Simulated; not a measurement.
## InHg: frozen-core PAW against all-electron methods

```
In Hg
1.0
     1.82579    1.05412    4.44260
    -1.82579    1.05412    4.44260
     0.00000   -2.10824    4.44260
In Hg
1 1
Direct
  0.50000 0.50000 0.50000
  0.00000 0.00000 0.00000
```

Atoms are numbered in the order listed.

The cell is the one relaxed in the Materials Project (mp-20132), not relaxed further here; entries there can be hypothetical.

All numbers are computed: DFT, PBE, PAW with the program's default frozen-core files, fully relativistic files with spin-orbit coupling; DFT, PBE, all-electron LAPW, Dirac equation with spin-orbit coupling.

For PAW: a Γ-centred 12×12×12 k mesh, Fermi–Dirac smearing of 0.05 eV, cutoff 420 eV, no spin polarisation. LAPW targets a basis error of 1 meV/atom. The runs share mesh, smearing and spin set-up. Plane-wave (PAW) pressures include the program's estimate of the Pulay term.

Stress and pressure are positive in compression.

Levels count from the Fermi level.

PAW results:

```
                      quantity     PAW
                pressure (GPa)    1.32
               stress xx (GPa)    1.35
               stress zz (GPa)    1.26
highest filled level at F (eV)  -0.714
  lowest empty level at F (eV)   2.581
highest filled level at L (eV)  -4.179
  lowest empty level at L (eV)   1.868
highest filled level at Γ (eV)  -0.928
  lowest empty level at Γ (eV)   0.405
```

Problem. What does LAPW (all electrons) give for the same quantities?

Solution. 
```json
{"quantity": "pressure (GPa)", "LAPW": "1.32"}
{"quantity": "stress xx (GPa)", "LAPW": "1.35"}
{"quantity": "stress zz (GPa)", "LAPW": "1.26"}
{"quantity": "highest filled level at F (eV)", "LAPW": "-0.714"}
{"quantity": "lowest empty level at F (eV)", "LAPW": "2.581"}
{"quantity": "highest filled level at L (eV)", "LAPW": "-4.178"}
{"quantity": "lowest empty level at L (eV)", "LAPW": "1.867"}
{"quantity": "highest filled level at Γ (eV)", "LAPW": "-0.928"}
{"quantity": "lowest empty level at Γ (eV)", "LAPW": "0.405"}
```

Cost: of two timed runs behind this (inputs of 2 atoms), the shorter needed 88 s of wall time and the longer 11 min, on one thread (processor not recorded). The program was a development build.
